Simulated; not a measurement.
# ScRu3 (P1): convergence with xc grid

Aim: find how far xc grid must go before the results for ScRu3 settle, at PBE. This setting moves, with any that are tied to it; all else stays.

Program: an electronic-structure code. These are calculated values, not measurements. Logs are shortened: lines on timing, memory, paths and dates and some standing lists are left out, and cuts for length are marked.

## Step 1: The cell of the first run

The typed cell holds 4 atoms: a = 3.938 Å, b = 3.938 Å, c = 3.938 Å, α = 90.00°, β = 90.00°, γ = 90.00°.

The cell comes from a database or a generator and needn't be the stable form of this composition.

The cell isn't the ideal one: atoms moved at random, drawn with an rms of 0.05 Å.

## Step 2: With xc grid 1

input.yaml reads:

```yaml
crystal:
  lattice:
    - [3.938437, 0.0, 0.0]
    - [0.0, 3.938437, 0.0]
    - [0.0, 0.0, 3.938437]
  atoms:
    - { symbol: Ru, position: [0.503572, 0.494251, -4.8e-05] }
    - { symbol: Ru, position: [0.501002, 0.002214, 0.500598] }
    - { symbol: Ru, position: [-0.006854, 0.496894, 0.486672] }
    - { symbol: Sc, position: [-0.000502, 0.001444, 0.00776] }
hamiltonian:
  xc: pbe
  pseudopotentials: { kind: paw, level: accurate }
kpoints:
  mp_grid: { grid: [5, 5, 5] }
scf:
  occupations: { method: cold, width: 0.1 }
output:
  forces: true
  stress: true
  eigenvalues: true
basis:
  xc_grid: 1
```

Potentials or basis: built-in PAW earlier set.

Run with:

```sh
$ dft run input.yaml --threads 2 --pin off --max-ram 5632MiB --backend cpu --events-out ev --progress --plain --runs-dir out
```

It took 20 s on 2 threads of Arm Neoverse V1, shared host; peak memory 0.6 GiB.

Results:

- Free energy: -19774.8843 eV
- Pressure: -1.6 GPa
- Largest force: 0.562 eV/Å
- Band gap on the k mesh: none (metal or under the smearing width)

## Step 3: With xc grid 2

input.yaml: that of step 2 with these lines changed.

```diff
@@ -22,2 +22,2 @@
 basis:
-  xc_grid: 1
+  xc_grid: 2
```

Potentials or basis: built-in PAW earlier set.

Run with:

```sh
$ dft run input.yaml --threads 2 --pin off --max-ram 5632MiB --backend cpu --events-out ev --progress --plain --runs-dir out
```

Run time: 21 s. Hardware: 2 threads of Arm Neoverse V1, shared host; peak memory 0.62 GiB.

What came out:

| Item | Value |
| --- | --- |
| Free energy | -19774.8843 eV |
| Pressure | -1.6 GPa |
| Largest force | 0.562 eV/Å |
| Band gap on the k mesh | none (metal or under the smearing width) |

## Step 4: With xc grid 3

input.yaml: that of step 3 with these lines changed.

```diff
@@ -22,2 +22,2 @@
 basis:
-  xc_grid: 2
+  xc_grid: 3
```

Run with:

```sh
$ dft run input.yaml --threads 2 --pin off --max-ram 5632MiB --backend cpu --events-out ev --progress --plain --runs-dir out
```

Wall time 21 s (2 threads of Arm Neoverse V1, shared host); peak memory 0.69 GiB.

Results (log left out):

| Property | Result |
| --- | --- |
| Free energy | -19774.8843 eV |
| Pressure | -1.6 GPa |
| Largest force | 0.562 eV/Å |
| Band gap on the k mesh | none (metal or under the smearing width) |

## Step 5: With xc grid 4

input.yaml: that of step 4 with these lines changed.

```diff
@@ -22,2 +22,2 @@
 basis:
-  xc_grid: 3
+  xc_grid: 4
```

Run with:

```sh
$ dft run input.yaml --threads 2 --pin off --max-ram 5632MiB --backend cpu --events-out ev --progress --plain --runs-dir out
```

It took 22 s on 2 threads of Arm Neoverse V1, shared host; peak memory 0.81 GiB.

It converged, with:

```
Free energy            : -19774.8843 eV
Pressure               : -1.6 GPa
Largest force          : 0.562 eV/Å
Band gap on the k mesh : none (metal or under the smearing width)
```

## Step 6: With xc grid 5

input.yaml: that of step 5 with these lines changed.

```diff
@@ -22,2 +22,2 @@
 basis:
-  xc_grid: 4
+  xc_grid: 5
```

Potentials or basis: built-in PAW earlier set.

Run with:

```sh
$ dft run input.yaml --threads 2 --pin off --max-ram 5632MiB --backend cpu --events-out ev --progress --plain --runs-dir out
```

Output:

```text
Warning: RAYON_NUM_THREADS=2 ignored (pool sized by the plan → 2); use --threads N
Engine: dft, aarch64-unknown-linux-gnu
Pseudopotentials: kind: paw, level: accurate
Pseudopotential: Ru, paw, valence charge 16, recommended cutoff 840 eV (high), Ru.paw
Pseudopotential: Sc, paw, valence charge 11, recommended cutoff 920 eV (high), Sc.paw
Functional definition: PBE
  parameter kappa = 0.804
  parameter beta = 0.06672455060314922
  exchange = pbe_x(kappa = kappa, mu = beta*pi^2/3)
  correlation = pbe_c(beta = beta)
Crystal: 4 atoms, lattice volume = 61.090 Å³
Basis set: ecut = 920 eV, 3887 PW (Γ), exchange–correlation on 240×240×240 points (125 copies of the dense FFT grid, shifted against one another)
Bands: 36, of which v1, the nominal top of the filled ones, is band 30 counted from 1 (29 counted from 0)
Symmetry: 1 space group operations
Space group: P1 (ITA 1), of the structure as read, at distance tolerance 3.9e-5 Å
k-points: 63 of 125 (time reversal used)
Non-local potential: Ru, projectors of the file, l = 0: 3, l = 1: 2, l = 2: 2, l = 3: 2
Non-local potential: Sc, projectors of the file, l = 0: 2, l = 1: 2, l = 2: 2, l = 3: 1
PAW form: soft (Blöchl's): semilocal exchange-correlation on the pseudo side does not see the compensation charge
PAW one-centre angular grid: Ru, 590 points (default); XC on 64 Gauss nodes
PAW one-centre angular grid: Sc, 590 points (default); XC on 64 Gauss nodes
[... 18 lines left out ...]
Free energy (F): -19774.884322 eV
Harris-Foulkes:  -19774.884322 eV  (|F-HF|=2.32e-9)
Internal energy: -19774.874391 eV  (E = F + TS)
E sigma→0 (E₀):  -19774.881012 eV
Entropy (-TS):   -0.009931 eV (-2.483 meV/atom)
Fermi energy:    18.903185 eV
--- Per-component energies (eV) ---
  E_band       = -397.918073
  E_kinetic    = 2860.885294
  E_local      = -6648.214375  (includes V_loc(G=0)·N_el)
  E_nonlocal   = 1779.990908
  E_hartree    = 1628.303628
  E_xc         = -1030.874226
  E_vxc        = -1268.338293  (∫ρ·V_xc dr)
  E_paw        = -10996.417273  (= ΣΔE_a)
  E_vpaw       = -378.847762  (= ΣTr[D̂ρ^β])
  E_aug_tail   = -0.000006  (compensation charges beyond the density's cutoff)
  E_ewald      = -7368.548340
  E_smearing   = -0.009931  (= −TS)
  E_closure    = 0.000000  (closes the sum)
  Σ components = -19774.884322   (vs F -19774.884322, Δ=0.00e0)
--- Forces (eV/Å), atoms counted from 1 ---
  atom   1  Ru    -0.18626100     0.21136854    -0.19856499
  atom   2  Ru    -0.15044824    -0.16089773     0.24308613
  atom   3  Ru     0.19526257     0.17794363     0.44889320
  atom   4  Sc     0.14144469    -0.22841146    -0.49341152
  max |Σ_I F_I| component: 2.98e-6 eV/Å
--- Stress (GPa, compression-positive) ---
       -1.610027       0.023434       0.042272
        0.023434      -1.537194       0.026647
        0.042272       0.026647      -1.700855
  P = ⅓ Tr σ = -1.6160 GPa (-16.160 kbar)
--- Band table (eV; the first three rows and the last of 63) ---
  k-point 0: bands = ["-53.3719", "-53.2602", "-53.2578", "-29.3091", "-23.6054", "-23.5982", "-23.5964", "-23.2059", "-23.2022", "-23.2015", "-23.0934", "-23.0914", "-23.0899", "-7.9953", "-7.9944", "-7.9934", "12.2440", "13.8595", "14.3554", "14.3625", "14.6472", "14.6532", "14.6577", "17.8008", "17.8049", "17.8197", "19.5241", "19.5330", "20.6846", "21.1085", "21.1095", "21.1183", "22.7474", "22.7949", "22.8040", "23.3328"]
  k-point 1: bands = ["-53.3624", "-53.2701", "-53.2573", "-29.3107", "-23.5802", "-23.5724", "-23.5552", "-23.2209", "-23.2131", "-23.1994", "-23.1378", "-23.1067", "-23.1051", "-8.0172", "-7.9999", "-7.9983", "12.7408", "14.1824", "14.5921", "14.7571", "14.8376", "14.9852", "14.9878", "17.4984", "17.9483", "17.9518", "19.0885", "19.5423", "19.6917", "19.6995", "20.2431", "21.0549", "21.1121", "22.5749", "22.5812", "23.0453"]
  k-point 2: bands = ["-53.3398", "-53.2927", "-53.2571", "-29.3132", "-23.5334", "-23.5240", "-23.4487", "-23.2617", "-23.2496", "-23.2302", "-23.2014", "-23.1272", "-23.1248", "-8.0534", "-8.0077", "-8.0061", "13.9136", "14.8511", "14.9922", "15.2680", "15.6626", "15.9176", "15.9258", "16.8751", "17.4566", "17.4617", "18.2280", "18.6198", "18.6576", "18.7421", "19.0982", "19.7912", "21.1088", "21.7146", "21.7262", "22.5834"]
  k-point 62: bands = ["-53.3276", "-53.2900", "-53.2716", "-29.3121", "-23.6545", "-23.4205", "-23.3870", "-23.3483", "-23.3397", "-23.2248", "-23.1208", "-23.1160", "-23.1025", "-8.0429", "-8.0242", "-8.0115", "14.3623", "15.1936", "15.3899", "15.6713", "15.7973", "16.0879", "16.4271", "16.9469", "17.1162", "17.1931", "17.9559", "18.3578", "18.5230", "18.5954", "18.9169", "19.6958", "20.5203", "21.9091", "22.1812", "22.5930"]
```

It took 24 s on 2 threads of Arm Neoverse V1, shared host; peak memory 1.1 GiB.

Results:

```yaml
Free_energy: -19774.8843 eV
Pressure: -1.6 GPa
Largest_force: 0.562 eV/Å
Band_gap_on_the_k_mesh: none (metal or under the smearing width)
```

## Step 7: Summary

```
xc grid  energy less the tightest run, at zero smearing (meV/atom)  SCF cycles  CPU time (s)  peak memory (GiB)
      1                                                       0.00          10            40                0.6
      2                                                       0.00          10            41               0.62
      3                                                       0.00          10            42               0.69
      4                                                       0.00          10            44               0.81
      5                                                       0.00          10            48                1.1
```

Against the tightest run, the energy stays within 1 meV/atom from 1 on. The tightest run that finished is the yardstick and may itself not be fully converged.
